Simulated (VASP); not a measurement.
# TmN (Fm-3m) in VASP: further runs, part 2 of 2

VASP 6.6.1. The steps go on from the part before.

### Step 3. Single point, PBEsol, collinear spin, ferromagnetic start

INCAR reads:

```
PREC     = Accurate       # precision mode
ENCUT    = 460            # plane-wave cutoff, eV
EDIFF    = 1E-5           # SCF threshold, eV
ISMEAR   = 0              # smearing method
SIGMA    = 0.05           # smearing width, eV
LREAL    = False          # projectors in reciprocal space
LASPH    = True           # aspherical terms in the spheres
NELM     = 100            # most SCF steps
ALGO     = Normal         # electronic algorithm
ISIF     = 2              # what is computed and relaxed
LWAVE    = False          # write WAVECAR
LCHARG   = False          # write CHGCAR
ISPIN    = 2              # spin polarisation
MAGMOM   = 2 0            # initial moments
LORBIT   = 11             # projections on sites
LMAXMIX  = 6              # l up to which the mixer works
GGA      = PS             # functional
ADDGRID  = False
```

KPOINTS reads:

```
Automatic mesh
0
Gamma
  5 5 5
```

POSCAR reads:

```
TmN
1.0
    0.0000000000      2.4045000000      2.4045000000
    2.4045000000      0.0000000000      2.4045000000
    2.4045000000      2.4045000000      0.0000000000
Tm N
1 1
Direct
   -0.0003140000     -0.0046810000      0.0281240000
    0.5117430000      0.4704170000      0.5363240000
```

Potentials or basis: VASP PAW PBE potentials, release 64 (Tm, N).

The run is started by

```bash
$ cat potpaw_PBE.64/Tm/POTCAR potpaw_PBE.64/N/POTCAR > POTCAR
$ mpirun -np 1 vasp_std > vasp.out
```

Run time: 2.9 min. Hardware: 1 thread of AMD EPYC 9R45 (Zen 5), shared host; peak memory 0.16 GiB.

The run converged, but some of its settings lie outside the range that counts as converged, so its numbers aren't taken as properties of the crystal.

Results:

| Property | Result |
| --- | --- |
| Free energy | -15.9144 eV |
| Pressure | -6.4 GPa |
| Largest force | 0.188 eV/Å |
| Band gap on the k mesh | none (metal or under the smearing width) |
| Net moment | 1.86 μB per cell |
| Site moments | Tm +1.69; N +0.12 μB |
| Valence electrons inside the program's atomic spheres | Tm 21.09; N 3.62 |

Caveat: the k mesh is coarse (spacing up to 0.45 Å⁻¹), so the values aren't converged; the cutoff is under 1.25 times the usual one of these potentials, so pressure, stress and relaxed cells hold a basis-set (Pulay) error; the magnetic or orbital state may not be the lowest; the PAW data sets were made with another functional, which shifts forces and pressure a little; spin-orbit coupling is left out, which moves the levels of the heavy elements; without U or exact exchange the f levels are misplaced, which can close gaps and shift moments and volumes.

### Step 4. Single point, PBEsol, collinear spin, ferromagnetic start

Edit INCAR of step 3 so:

```diff
@@ -2,3 +2,3 @@
 ENCUT    = 460            # plane-wave cutoff, eV
-EDIFF    = 1E-5           # SCF threshold, eV
+EDIFF    = 1E-6           # SCF threshold, eV
 ISMEAR   = 0              # smearing method
@@ -17,2 +17,2 @@
 GGA      = PS             # functional
-ADDGRID  = False
+ADDGRID  = True
```

KPOINTS is that of step 3.

POSCAR reads:

```
TmN
1.0
    0.0000000000      2.4045000000      2.4045000000
    2.4045000000      0.0000000000      2.4045000000
    2.4045000000      2.4045000000      0.0000000000
Tm N
1 1
Direct
    0.0000000000      0.0000000000      0.0000000000
    0.5000000000      0.5000000000      0.5000000000
```

The run is started by

```bash
$ cat potpaw_PBE.64/Tm/POTCAR potpaw_PBE.64/N/POTCAR > POTCAR
$ mpirun -np 1 vasp_std > vasp.out
```

It took 50 s on 1 thread of AMD EPYC 9R45 (Zen 5), shared host; peak memory 0.22 GiB.

These settings aren't checked as converged: the numbers below hold their error.

Results:

```
Free energy                                           : -15.9207 eV
Pressure                                              : -6.4 GPa
Band gap on the k mesh                                : none (metal or under the smearing width)
Net moment                                            : 1.82 μB per cell
Site moments                                          : Tm +1.67; N +0.10 μB
Valence electrons inside the program's atomic spheres : Tm 21.09; N 3.62
```

Caveat: the k mesh is coarse (spacing up to 0.45 Å⁻¹), so the values aren't converged; the cutoff is under 1.25 times the usual one of these potentials, so pressure, stress and relaxed cells hold a basis-set (Pulay) error; the magnetic or orbital state may not be the lowest; the PAW data sets were made with another functional, which shifts forces and pressure a little; spin-orbit coupling is left out, which moves the levels of the heavy elements; without U or exact exchange the f levels are misplaced, which can close gaps and shift moments and volumes.

### Step 5. Single point, PBEsol, collinear spin, ferromagnetic start

INCAR is that of step 4.

KPOINTS is that of step 4.

POSCAR reads:

```
TmN
1.0
    0.0000000000      2.4045000000      2.4045000000
    2.4045000000      0.0000000000      2.4045000000
    2.4045000000      2.4045000000      0.0000000000
Tm N
1 1
Direct
   -0.0003140000     -0.0046810000      0.0281240000
    0.5117430000      0.4704170000      0.5363240000
```

The run is started by

```bash
$ cat potpaw_PBE.64/Tm/POTCAR potpaw_PBE.64/N/POTCAR > POTCAR
$ mpirun -np 1 vasp_std > vasp.out
```

It took 4.1 min on 1 thread of AMD EPYC 9R45 (Zen 5), shared host; peak memory 0.26 GiB.

The run converged, but some of its settings lie outside the range that counts as converged, so its numbers aren't taken as properties of the crystal.

Results:

| Property | Result |
| --- | --- |
| Free energy | -15.9145 eV |
| Pressure | -5.8 GPa |
| Largest force | 0.187 eV/Å |
| Band gap on the k mesh | none (metal or under the smearing width) |
| Net moment | 1.86 μB per cell |
| Site moments | Tm +1.69; N +0.12 μB |
| Valence electrons inside the program's atomic spheres | Tm 21.09; N 3.62 |

Caveat: the k mesh is coarse (spacing up to 0.45 Å⁻¹), so the values aren't converged; the cutoff is under 1.25 times the usual one of these potentials, so pressure, stress and relaxed cells hold a basis-set (Pulay) error; the magnetic or orbital state may not be the lowest; the PAW data sets were made with another functional, which shifts forces and pressure a little; spin-orbit coupling is left out, which moves the levels of the heavy elements; without U or exact exchange the f levels are misplaced, which can close gaps and shift moments and volumes.

### Step 6. Single point, PBEsol, collinear spin, ferromagnetic start

Edit INCAR of step 5 so:

```diff
@@ -6,3 +6,3 @@
 LREAL    = False          # projectors in reciprocal space
-LASPH    = True           # aspherical terms in the spheres
+LASPH    = False          # aspherical terms in the spheres
 NELM     = 100            # most SCF steps
@@ -17,2 +17,2 @@
 GGA      = PS             # functional
-ADDGRID  = True
+ADDGRID  = False
```

KPOINTS is that of step 5.

POSCAR reads:

```
TmN
1.0
    0.0000000000      2.4045000000      2.4045000000
    2.4045000000      0.0000000000      2.4045000000
    2.4045000000      2.4045000000      0.0000000000
Tm N
1 1
Direct
    0.0000000000      0.0000000000      0.0000000000
    0.5000000000      0.5000000000      0.5000000000
```

Potentials or basis: VASP PAW PBE potentials, release 64 (Tm, N).

The run is started by

```bash
$ cat potpaw_PBE.64/Tm/POTCAR potpaw_PBE.64/N/POTCAR > POTCAR
$ mpirun -np 1 vasp_std > vasp.out
```

OUTCAR:

```text
PREC = Accurate
   ENCUT = 460
   EDIFF = 1E-6
   ISMEAR = 0
   LREAL = False
   LASPH = False
   NELM = 100
   ISIF = 2
   ISPIN = 2
   LORBIT = 11
   GGA = PS

 Found     10 irreducible k-points:

 Following reciprocal coordinates:
            Coordinates               Weight
  0.000000  0.000000  0.000000      1.000000
  0.200000  0.000000  0.000000      8.000000
  0.400000  0.000000  0.000000      8.000000
  0.200000  0.200000  0.000000      6.000000
  0.400000  0.200000  0.000000     24.000000
 -0.400000  0.200000  0.000000     24.000000
[... 358 lines left out ...]
  energy-cutoff  :      460.00
  volume of cell :       27.80
      direct lattice vectors                 reciprocal lattice vectors
     0.000000000  2.404500000  2.404500000    -0.207943439  0.207943439  0.207943439
     2.404500000  0.000000000  2.404500000     0.207943439 -0.207943439  0.207943439
     2.404500000  2.404500000  0.000000000     0.207943439  0.207943439 -0.207943439

 POSITION                                       TOTAL-FORCE (eV/Angst)
 -----------------------------------------------------------------------------------
      0.00000      0.00000      0.00000         0.000000     -0.000000      0.000000
      2.40450      2.40450      2.40450        -0.000000      0.000000     -0.000000
 -----------------------------------------------------------------------------------
    total drift:                                0.000000     -0.000000     -0.000000

  FREE ENERGIE OF THE ION-ELECTRON SYSTEM (eV)
  ---------------------------------------------------
  free  energy   TOTEN  =       -15.8775514639 eV

  energy  without entropy=      -15.8636564497  energy(sigma->0) =      -15.87060396

 total charge

# of ion       s       p       d       f       tot
--------------------------------------------------
    1        2.140   6.076   0.623  12.257  21.096
    2        1.251   2.370   0.000   0.000   3.621
--------------------------------------------------
tot          3.391   8.446   0.623  12.257  24.717

 magnetization (x)

# of ion       s       p       d       f       tot
--------------------------------------------------
    1        0.002  -0.009   0.017   1.625   1.635
    2        0.004   0.099   0.000   0.000   0.103
--------------------------------------------------
tot          0.006   0.090   0.017   1.625   1.737
```

Run time: 30 s. Hardware: 1 thread of AMD EPYC 9R45 (Zen 5), shared host; peak memory 0.13 GiB.

These settings aren't checked as converged: the numbers below hold their error.

Results:

```yaml
Free_energy: -15.8776 eV
Pressure: -5.4 GPa
Band_gap_on_the_k_mesh: none (metal or under the smearing width)
Net_moment: 1.78 μB per cell
Site_moments: Tm +1.64; N +0.10 μB
Valence_electrons_inside_the_program's_atomic_spheres: Tm 21.10; N 3.62
```

Caveat: the k mesh is coarse (spacing up to 0.45 Å⁻¹), so the values aren't converged; the cutoff is under 1.25 times the usual one of these potentials, so pressure, stress and relaxed cells hold a basis-set (Pulay) error; the magnetic or orbital state may not be the lowest; the PAW data sets were made with another functional, which shifts forces and pressure a little; spin-orbit coupling is left out, which moves the levels of the heavy elements; without U or exact exchange the f levels are misplaced, which can close gaps and shift moments and volumes.
